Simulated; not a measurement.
**ZrO2: from supercell energies to defect levels (O vacancy)**

The calculation used DFT PBE, scalar-relativistic, plane waves, PAW. Settings: 420 eV cutoff, 2×2×2 k-mesh, Gaussian smearing of 0.01 eV, collinear spin in charge +1 alone.

Host crystal, relaxed:

```yaml
crystal:
  lattice:
    - [0.00000, 2.55791, 2.55791]
    - [2.55791, 0.00000, 2.55791]
    - [2.55791, 2.55791, 0.00000]
  atoms:
    - { symbol: Zr, position: [0.00000, 0.00000, 0.00000] }
    - { symbol: O, position: [0.25000, 0.25000, 0.25000] }
    - { symbol: O, position: [0.75000, 0.75000, 0.75000] }
```

The O vacancy was set at (0.250, 0.250, 0.250) of the host cell, in a supercell of 24 sites (268 Å³), relaxed at fixed cell in each charge q, from a start with the atoms near it displaced at random. The host's Kohn–Sham gap is 3.32 eV and its static dielectric constant 48.3 (mean). For each charge: the supercell's free energy over the neutral one with q electrons exchanged at the valence band top, F(q) − F(0) + qE_v; the image-charge term; and the term that aligns the potential far from the defect with the host's.

```
 q F(q) − F(0) + qE_v (eV) image charge (eV) alignment (eV)
+2                   -4.719              0.267          -1.257
+1                   -2.324              0.067          -0.486
 0                    0.000              0.000           0.000
```

Q: Add the terms and find the levels between neighbouring charges, ε(q/q′) = [A(q′) − A(q)]/(q − q′), with and without the two corrections.

A: A(q): -5.708 eV for +2, -2.744 eV for +1, 0.000 eV for 0.
```tsv
level	corrected (eV over E_v)	uncorrected (eV)
(+2/+1)	2.96	2.39
(+1/0)	2.74	2.32
```

As a check, a point charge in a simple cubic cell of this volume has q²αe²/(2εL) = 0.066 q² eV (e² = 14.40 eV Å, α = 2.837, L = 6.45 Å); the shape of the real cell can change it somewhat. The term grows as q², so it pushes donor levels down and acceptor levels up. The program doubts the alignment for q = +2, +1, so levels beside it are uncertain by about that term.

Q: Which of these charges is lowest with the Fermi level at the valence band top, at mid-gap and at the conduction band bottom?

A: The line A(q) + qE_F that lies lowest gives the charge: +2 at E_F = 0.00 eV, +2 at E_F = 1.66 eV, 0 at E_F = 3.32 eV. The level (+2/+1) lies above (+1/0), so charge +1 is never the lowest: a negative-U pattern, with a direct (+2/0) level at 2.85 eV. Charges beyond those computed could lie lower near the band edges.

Q: The neutral defect forms at 5.08 eV with atoms taken from and returned to the elements. What are the formation energies at those three Fermi levels, and what share of sites would hold the defect at 1200 K with E_F at mid-gap, if the host still stood at that temperature?

A: E_f = E_f(0) + A(q) + qE_F = -0.63, 2.69, 5.08 eV. In the dilute limit the share is exp(−E_f/k_BT) = exp(−2.691/0.1034) = 5.0×10⁻¹², leaving out degeneracy and vibrational entropy. A negative value marks a Fermi level that can't be reached at these chemical potentials: the defect would form first and pull it back. This is the O-rich limit; a poorer supply of O lowers E_f, in a binary host by up to its heat of formation per O atom. The small cell and the narrow Kohn–Sham gap leave errors of tenths of an eV or more, which change the share by orders of magnitude.

This fluorite-type form isn't the usual stable structure of the compound.

Timing: 6 of the runs behind this (inputs of 2 to 24 atoms) took 0.93 to 69 s of wall time each (median 42 s), on 1 to 4 threads of Arm Neoverse V1 or Intel Xeon 6975P-C (Granite Rapids), where recorded. For example: PBE single point (24 atoms), 0.93 s on 4 threads; PBE relaxation (3 runs, 23 atoms), 44 to 69 s each on 4 threads. Launch command of the longest: `dft run input.yaml --threads 4 --pin off --max-ram 10240MiB --backend cpu --events-out ev --progress --plain --runs-dir out`. Each time covers all that its run computed. Some machines were shared, so the times are rough. The program was a development build.
